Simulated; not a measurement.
# LaTe (Fm-3m): further runs

The runs below take LaTe through relaxation of cell and atoms, with LDA, PBEsol.

Program: an electronic-structure code. These are calculated values, not measurements. Logs are shortened: lines on timing, memory, paths and dates and some standing lists are left out, and cuts for length are marked.

### Step 1. The structure

It takes space group Fm-3m (No. 225, cubic). The conventional cell has a = 6.436 Å, b = 6.436 Å, c = 6.436 Å, α = 90.00°, β = 90.00°, γ = 90.00°. Around La (site symmetry m-3m) lie 6 Te at 3.22 Å. Te (site symmetry m-3m) is surrounded by 6 La at 3.22 Å.

### Step 2. Relaxation of cell and atoms, LDA

input.yaml

```yaml
crystal:
  lattice:
    - [0.0, 3.218, 3.218]
    - [3.218, 0.0, 3.218]
    - [3.218, 3.218, 0.0]
  atoms:
    - { symbol: La, position: [0.0, 0.0, 0.0] }
    - { symbol: Te, position: [0.5, 0.5, 0.5] }
hamiltonian:
  xc: lda
  pseudopotentials: { kind: paw }
kpoints:
  mp_grid: { grid: [7, 7, 7] }
scf:
  occupations: { method: fermi_dirac, width: 0.05 }
output:
  forces: true
  stress: true
  eigenvalues: true
  write_density: true
  write_potential: true
  elf: true
  volumetric_format: npy
relax:
  f_tol: 0.01
  max_steps: 40
  cell: { stress_tol: 0.05 }
```

Potentials or basis: built-in PAW.

Run with:

```console
$ dft run input.yaml --threads 2 --pin off --max-ram 5632MiB --backend cpu --events-out ev --progress --plain --runs-dir out
```

Output:

```text
Warning: RAYON_NUM_THREADS=2 ignored (pool sized by the plan → 2); use --threads N
Engine: dft, aarch64-unknown-linux-gnu
Pseudopotentials: kind: paw
Pseudopotential: La, paw, valence charge 11, recommended cutoff 420 eV (normal), La.paw
Pseudopotential: Te, paw, valence charge 16, recommended cutoff 420 eV (normal), Te.paw
Functional definition: SPW92
  exchange = slater_x
  correlation = pw_c
Crystal: 2 atoms, lattice volume = 66.648 Å³
Basis set: ecut = 420 eV, 1291 PW (Γ)
Bands: 18, of which v1, the nominal top of the filled ones, is band 14 counted from 1 (13 counted from 0)
Symmetry: 48 space group operations
Space group: Fm-3m (ITA 225), of the structure as read, at distance tolerance 4.1e-5 Å
k-points: 20 of 343
Non-local potential: La, projectors of the file, l = 0: 3, l = 1: 2, l = 2: 2, l = 3: 3
Non-local potential: Te, projectors of the file, l = 0: 2, l = 1: 2, l = 2: 2, l = 3: 2
PAW form: soft (Blöchl's): semilocal exchange-correlation on the pseudo side does not see the compensation charge
PAW frozen core: La, regenerated for the run's functional, and the local potential with it (the file was generated under x = pbe(κ = 0.804, μ = 0.2195149727645171), c = pbe(β = 0.06672455060314922))
PAW frozen core: Te, regenerated for the run's functional, and the local potential with it (the file was generated under x = pbe(κ = 0.804, μ = 0.2195149727645171), c = pbe(β = 0.06672455060314922))
PAW one-centre angular grid: La, 590 points (default); XC on 64 Gauss nodes
PAW one-centre angular grid: Te, 590 points (default); XC on 64 Gauss nodes
Initial density: superposition of atomic densities (neutral atoms: chi_scale 0, normalization atom), corrected by the library's trained network
Initial wavefunctions: pseudopotential atomic-orbital guess
Functional: x = slater, c = lda
SCF iter   1: F=—  HF=-12906.558826 eV  |F-HF|=—  |Δ(HF+E_count)|=         —  Δρ=4.03e-3  dr2=4.29e-3  ethr=1.77e-3  ⟨swp⟩=5.8  Hψ=1749  notcnv=0
preconditioner: auto → Kerker (q_TF=auto, 2.347 Å⁻¹)  [metal: Δε(μ)=0.062 eV  Ē_g=10.948 eV  σ=0.050 eV  W_gap=0.30  n_scr=14 (ndim 8)  ℏωp=17.6 eV  f_vac=0.000  D(μ)=1.73/eV (n_scr^D=14)]
SCF iter   2: F=—  HF=-12906.557121 eV  |F-HF|=—  |Δ(HF+E_count)|=   1.71e-3  Δρ=2.13e-3  dr2=1.14e-3  ethr=1.59e-5  ⟨swp⟩=2.4  Hψ=767  notcnv=0
SCF iter   3: F=—  HF=-12906.557045 eV  |F-HF|=—  |Δ(HF+E_count)|=   7.63e-5  Δρ=3.84e-4  dr2=6.85e-5  ethr=4.24e-6  ⟨swp⟩=2.6  Hψ=666  notcnv=0
SCF iter   4: F=—  HF=-12906.557050 eV  |F-HF|=—  |Δ(HF+E_count)|=   4.89e-6  Δρ=9.64e-5  dr2=7.45e-6  ethr=2.54e-7  ⟨swp⟩=2.0  Hψ=625  notcnv=0
SCF iter   5: F=—  HF=-12906.557049 eV  |F-HF|=—  |Δ(HF+E_count)|=   6.84e-7  Δρ=3.39e-5  dr2=1.02e-6  ethr=2.76e-8  ⟨swp⟩=2.0  Hψ=619  notcnv=0
SCF iter   6: F=-12906.557049 eV  HF=-12906.557049 eV  |F-HF|=3.90e-9  |Δ(HF+E_count)|=   4.15e-8  Δρ=6.20e-6  dr2=4.04e-8  ethr=3.70e-10  ⟨swp⟩=7.4  Hψ=2654  notcnv=0
SCF 1 converged in 6 iterations: F = -12906.557049 eV  dr2 = 4.04e-8
relax step   1: F+E_penalty+E_count = -12906.55704906 eV  Δ(F+E_penalty+E_count) = +0.000e0 eV  max|allowed force component| = 2.215e-29 eV/Å  Δτ_max = 0.0000 Å  P = -2.540 GPa  Ω = 66.648 Å³  (6 SCF iters, dr2 threshold 1.00e-7 eV, accepted)
Crystal: 2 atoms, lattice volume = 61.733 Å³
Basis set: ecut = 420 eV, 1243 PW (Γ)
[... 40 lines left out ...]
SCF 5 converged in 6 iterations: F = -12906.580022 eV  dr2 = 1.89e-12
relax step   5: F+E_penalty+E_count = -12906.58002246 eV  Δ(F+E_penalty+E_count) = +3.238e-4 eV  max|allowed force component| = 5.884e-30 eV/Å  Δτ_max = 0.0000 Å  P = -0.007 GPa  Ω = 63.870 Å³  stress off target by 6.57e-3 GPa  SCF on the basis re-selected at this cell (its energy is not comparable with the rows above)  (6 SCF iters)
basis re-selected at this cell: Δ(F+E_penalty+E_count) = +3.238e-4 eV, ΔP = -0.002 GPa vs the last step (what re-selecting the basis moved, of the pressure what is left beyond the Pulay correction that the steps carried, after the strain that the cell walked since its last selection, with what the two solves' SCF thresholds leave and, on support functions, any second-order correction that the steps lacked; it is no measure of the basis error at this ecutwfc). The dense FFT grid was sized anew with the basis: this SCF ran on 30×30×30 points, the steps before it on 32×32×32, so part of this shift can come from that change (see relax.cell in the input reference). This SCF's stress stands 6.57e-3 GPa from its target on what of the cell is left free (relax.cell.stress_tol is 5.00e-2 GPa) and its largest allowed force component is 5.88e-30 eV/Å (relax.f_tol is 1.00e-2 eV/Å): within both
SCF converged after 6 iterations
Free energy (F): -12906.580022 eV
Harris-Foulkes:  -12906.580022 eV  (|F-HF|=3.64e-12)
Internal energy: -12906.566833 eV  (E = F + TS)
E sigma→0 (E₀):  -12906.573428 eV
Entropy (-TS):   -0.013189 eV (-6.595 meV/atom)
Fermi energy:    11.866954 eV
--- Per-component energies (eV) ---
  E_band       = -269.710311
  E_kinetic    = 375.995824
  E_local      = -1592.564028  (includes V_loc(G=0)·N_el)
  E_nonlocal   = -203.307984
  E_hartree    = 928.137852
  E_xc         = -263.398378
  E_vxc        = -253.902779  (∫ρ·V_xc dr)
  E_paw        = -9755.922040  (= ΣΔE_a)
  E_vpaw       = -452.206732  (= ΣTr[D̂ρ^β])
  E_aug_tail   = -0.000257  (compensation charges beyond the density's cutoff)
  E_ewald      = -2396.509200
  E_core_change = 1.001378  (= ΣΔE_core)
  E_smearing   = -0.013189  (= −TS)
  E_closure    = 0.000000  (closes the sum)
  Σ components = -12906.580022   (vs F -12906.580022, Δ=0.00e0)
--- Forces (eV/Å), atoms counted from 1 ---
  atom   1  La    -0.00000000     0.00000000     0.00000000
  atom   2  Te     0.00000000    -0.00000000     0.00000000
  max |Σ_I F_I| component: 1.28e-29 eV/Å
--- Stress (GPa, compression-positive) ---
       -0.006572      -0.000000      -0.000000
       -0.000000      -0.006572      -0.000000
       -0.000000      -0.000000      -0.006572
  P = ⅓ Tr σ = -0.0066 GPa (-0.066 kbar)
--- Band table (eV; the first three rows and the last of 20) ---
  k-point 0: bands = ["-25.5080", "-25.5080", "-25.4816", "-25.4816", "-25.4816", "-21.4989", "-5.1174", "-5.1174", "-5.1174", "-0.6604", "9.5369", "9.5369", "9.5369", "11.7854", "11.7854", "11.7854", "12.5207", "12.5207"]
  k-point 1: bands = ["-25.5080", "-25.5080", "-25.4816", "-25.4815", "-25.4815", "-21.4935", "-5.2442", "-5.1196", "-5.1196", "-0.4261", "8.6938", "9.0515", "9.0515", "11.8267", "12.0365", "12.0365", "12.9167", "12.9167"]
  k-point 2: bands = ["-25.5082", "-25.5082", "-25.4814", "-25.4812", "-25.4812", "-21.4815", "-5.4984", "-5.1245", "-5.1245", "0.0973", "7.4063", "8.3286", "8.3286", "12.0517", "12.5891", "12.5891", "13.1701", "13.1701"]
  k-point 19: bands = ["-25.5109", "-25.5079", "-25.4813", "-25.4810", "-25.4804", "-21.4572", "-5.4177", "-5.3766", "-5.2458", "0.0650", "7.6426", "8.2987", "8.3386", "11.9876", "12.5878", "13.1046", "13.1381", "13.1990"]
--- Relaxed structure (4 steps of the walk, 4 accepted, 1 SCFs on fresh bases) ---
  F+E_penalty+E_count = -12906.58002246 eV   max|allowed force component| = 5.884e-30 eV/Å   (the final SCF, on the basis selected at the relaxed cell)
  cell:  # Å, volume = 63.8702 Å³
    - [-1.3855851108955079e-33, 3.1726550955248705, 3.1726550955248705]
    - [3.1726550955248705, -3.917067239454928e-34, 3.1726550955248705]
    - [3.1726550955248705, 3.1726550955248705, 7.614974212477025e-35]
  atoms:
    - { symbol: La, position: [2.0572977575626537e-35, -1.7455859761141246e-35, -2.1196401138531733e-35] }
    - { symbol: Te, position: [0.5, 0.5, 0.5] }
```

v_z.tsv:

```text
# z_ang	v_es[eV]	v_tot[eV]
# format = dft-planar-average/11
# xc	lda
# density_cutoff_ev	1680
# datasets	La=:simpson_from_first_knot:soft:shift=-2456220	Te=:simpson_from_first_knot:soft:shift=-2850044
# lattice	-0.000000000	3.172655096	3.172655096
# lattice	3.172655096	-0.000000000	3.172655096
# lattice	3.172655096	3.172655096	0.000000000
# sites	2
# site	57	-0.000000000	-0.000000000	0.000000000
# site	52	3.172655096	3.172655096	3.172655096
0.000000	3.620706e0	-6.592376e0
0.149560	3.621234e0	-6.584584e0
0.299121	3.704602e0	-6.481062e0
0.448681	4.034291e0	-6.112588e0
0.598242	4.697914e0	-5.377092e0
0.747802	5.654425e0	-4.313928e0
[... 22 lines left out ...]
4.187691	3.704602e0	-6.481062e0
4.337251	3.621234e0	-6.584584e0
```

It took 5.8 s on 2 threads of Arm Neoverse V1, shared host; peak memory 0.35 GiB.

What came out:

```
Free energy                            : -12906.5800 eV
Relaxed volume                         : 31.94 Å³/atom
Relaxed cell                           : a = 4.487 Å, b = 4.487 Å, c = 4.487 Å, α = 60.00°, β = 60.00°, γ = 60.00°
Space group after relaxing (to 0.05 Å) : Fm-3m (No. 225)
Energy gained by relaxing              : 11.5 meV/atom
Ionic steps                            : 5
Pressure after relaxing                : 0.0 GPa
Band gap on the k mesh                 : none (metal or under the smearing width)
```

The path:
```csv
step,energy change (eV),largest force (eV/Å),volume (Å³)
1,0.0000,0.0000,66.65
2,-0.0081,0.0000,61.73
3,-0.0232,0.0000,64.03
4,-0.0233,0.0000,63.87
5,-0.0230,0.0000,63.87
```

Final structure:
```yaml
crystal:
  lattice:
    - [0.00000, 3.17266, 3.17266]
    - [3.17266, 0.00000, 3.17266]
    - [3.17266, 3.17266, 0.00000]
  atoms:
    - { symbol: La, position: [0.00000, 0.00000, 0.00000] }
    - { symbol: Te, position: [0.50000, 0.50000, 0.50000] }
```

Caveat: the plane-wave basis is chosen anew once the cell has moved, so the energies of steps on either side of that aren't comparable; the PAW data sets come from PBE, with cores solved anew for the run's functional, which leaves a small shift of forces and pressure. The run has no spin-orbit coupling, so splittings on La, Te are missing.

### Step 3. Relaxation of cell and atoms, PBEsol

input.yaml, as its differences from that of step 2:

```diff
@@ -9,3 +9,3 @@
 hamiltonian:
-  xc: lda
+  xc: pbesol
   pseudopotentials: { kind: paw }
@@ -19,6 +19,2 @@
   eigenvalues: true
-  write_density: true
-  write_potential: true
-  elf: true
-  volumetric_format: npy
 relax:
```

Potentials or basis: built-in PAW.

Run with:

```console
$ dft run input.yaml --threads 2 --pin off --max-ram 5632MiB --backend cpu --events-out ev --progress --plain --runs-dir out
```

Output:

```text
Warning: RAYON_NUM_THREADS=2 ignored (pool sized by the plan → 2); use --threads N
[... 4 set-up lines as earlier in the session ...]
Functional definition: PBEsol
  exchange = pbesol_x
  correlation = pbesol_c
Crystal: 2 atoms, lattice volume = 66.648 Å³
Basis set: ecut = 420 eV, 1291 PW (Γ), exchange–correlation on 64×64×64 points (8 copies of the dense FFT grid, shifted against one another)
Bands: 18, of which v1, the nominal top of the filled ones, is band 14 counted from 1 (13 counted from 0)
[... 2 set-up lines as earlier in the session ...]
k-points: 20 of 343
[... 9 set-up lines as earlier in the session ...]
Functional: x = pbesol(κ = 0.804, μ = 0.12345679012345678), c = pbesol(β = 0.046)
SCF iter   1: F=—  HF=-13065.991007 eV  |F-HF|=—  |Δ(HF+E_count)|=         —  Δρ=2.23e-3  dr2=4.84e-3  ethr=1.77e-3  ⟨swp⟩=5.9  Hψ=1678  notcnv=0
preconditioner: auto → Kerker (q_TF=auto, 2.347 Å⁻¹)  [metal: Δε(μ)=0.072 eV  Ē_g=11.060 eV  σ=0.050 eV  W_gap=0.35  n_scr=14 (ndim 8)  ℏωp=17.6 eV  f_vac=0.000  D(μ)=1.59/eV (n_scr^D=14)]
SCF iter   2: F=—  HF=-13065.988517 eV  |F-HF|=—  |Δ(HF+E_count)|=   2.49e-3  Δρ=1.33e-3  dr2=1.79e-3  ethr=1.79e-5  ⟨swp⟩=2.0  Hψ=780  notcnv=0
SCF iter   3: F=—  HF=-13065.988236 eV  |F-HF|=—  |Δ(HF+E_count)|=   2.81e-4  Δρ=3.96e-4  dr2=1.19e-4  ethr=6.63e-6  ⟨swp⟩=2.0  Hψ=664  notcnv=0
[... 42 lines left out ...]
SCF converged after 6 iterations
Free energy (F): -13065.993448 eV
Harris-Foulkes:  -13065.993448 eV  (|F-HF|=3.64e-12)
Internal energy: -13065.980209 eV  (E = F + TS)
E sigma→0 (E₀):  -13065.986828 eV
Entropy (-TS):   -0.013238 eV (-6.619 meV/atom)
Fermi energy:    11.709277 eV
--- Per-component energies (eV) ---
  E_band       = -274.619299
  E_kinetic    = 374.152099
  E_local      = -1611.270857  (includes V_loc(G=0)·N_el)
  E_nonlocal   = -208.813350
  E_hartree    = 935.784027
  E_xc         = -262.464578
  E_vxc        = -252.501151  (∫ρ·V_xc dr)
  E_paw        = -9915.290866  (= ΣΔE_a)
  E_vpaw       = -447.753870  (= ΣTr[D̂ρ^β])
  E_aug_tail   = -0.000220  (compensation charges beyond the density's cutoff)
  E_ewald      = -2378.620787
  E_core_change = 0.544325  (= ΣΔE_core)
  E_smearing   = -0.013238  (= −TS)
  E_closure    = 0.000000  (closes the sum)
  Σ components = -13065.993448   (vs F -13065.993448, Δ=0.00e0)
--- Forces (eV/Å), atoms counted from 1 ---
  atom   1  La    -0.00000000     0.00000000     0.00000000
  atom   2  Te     0.00000000    -0.00000000    -0.00000000
  max |Σ_I F_I| component: 2.16e-29 eV/Å
--- Stress (GPa, compression-positive) ---
       -0.035512      -0.000000      -0.000000
       -0.000000      -0.035512       0.000000
       -0.000000       0.000000      -0.035512
  P = ⅓ Tr σ = -0.0355 GPa (-0.355 kbar)
--- Band table (eV; the first three rows and the last of 20) ---
  k-point 0: bands = ["-25.7123", "-25.7123", "-25.6879", "-25.6879", "-25.6879", "-21.6861", "-5.3389", "-5.3389", "-5.3389", "-0.7221", "9.3720", "9.3720", "9.3720", "11.6294", "11.6294", "11.6294", "12.3256", "12.3256"]
  k-point 1: bands = ["-25.7124", "-25.7124", "-25.6878", "-25.6878", "-25.6878", "-21.6813", "-5.4521", "-5.3411", "-5.3411", "-0.5037", "8.5396", "8.9001", "8.9001", "11.6699", "11.8776", "11.8776", "12.7368", "12.7368"]
  k-point 2: bands = ["-25.7125", "-25.7125", "-25.6877", "-25.6875", "-25.6875", "-21.6706", "-5.6819", "-5.3460", "-5.3460", "-0.0114", "7.2725", "8.1955", "8.1955", "11.8894", "12.4297", "12.4297", "13.0118", "13.0118"]
  k-point 19: bands = ["-25.7149", "-25.7123", "-25.6876", "-25.6873", "-25.6868", "-21.6490", "-5.6108", "-5.5762", "-5.4560", "-0.0240", "7.5063", "8.1116", "8.1731", "11.8301", "12.4341", "12.9562", "12.9873", "13.0460"]
--- Relaxed structure (3 steps of the walk, 3 accepted, 1 SCFs on fresh bases) ---
  F+E_penalty+E_count = -13065.99344753 eV   max|allowed force component| = 1.147e-29 eV/Å   (the final SCF, on the basis selected at the relaxed cell)
  cell:  # Å, volume = 65.3221 Å³
    - [1.3247967285528536e-33, 3.1965150414310584, 3.1965150414310584]
    - [3.1965150414310584, 2.548745406169973e-34, 3.1965150414310584]
    - [3.1965150414310584, 3.1965150414310584, 5.105965930117358e-35]
  atoms:
    - { symbol: La, position: [7.16937097334584e-36, -9.663065224928628e-36, -1.153333591362571e-35] }
    - { symbol: Te, position: [0.5, 0.5, 0.5] }
```

Run time: 4.1 s. Hardware: 2 threads of Arm Neoverse V1, shared host; peak memory 0.36 GiB.

What came out:

```
Free energy                            : -13065.9934 eV
Relaxed volume                         : 32.66 Å³/atom
Relaxed cell                           : a = 4.521 Å, b = 4.521 Å, c = 4.521 Å, α = 60.00°, β = 60.00°, γ = 60.00°
Space group after relaxing (to 0.05 Å) : Fm-3m (No. 225)
Energy gained by relaxing              : 2.6 meV/atom
Ionic steps                            : 4
Pressure after relaxing                : 0.0 GPa
Band gap on the k mesh                 : none (metal or under the smearing width)
```

The path:
```csv
step,energy change (eV),largest force (eV/Å),volume (Å³)
1,0.0000,0.0000,66.65
2,-0.0023,0.0000,64.27
3,-0.0054,0.0000,65.32
4,-0.0053,0.0000,65.32
```

Final structure:
```
La Te
1.0
     0.00000    3.19652    3.19652
     3.19652    0.00000    3.19652
     3.19652    3.19652    0.00000
La Te
1 1
Direct
  0.00000 0.00000 0.00000
  0.50000 0.50000 0.50000
```

Caveat: the plane-wave basis is chosen anew once the cell has moved, so the energies of steps on either side of that aren't comparable; the PAW data sets come from PBE, with cores solved anew for the run's functional, which leaves a small shift of forces and pressure.
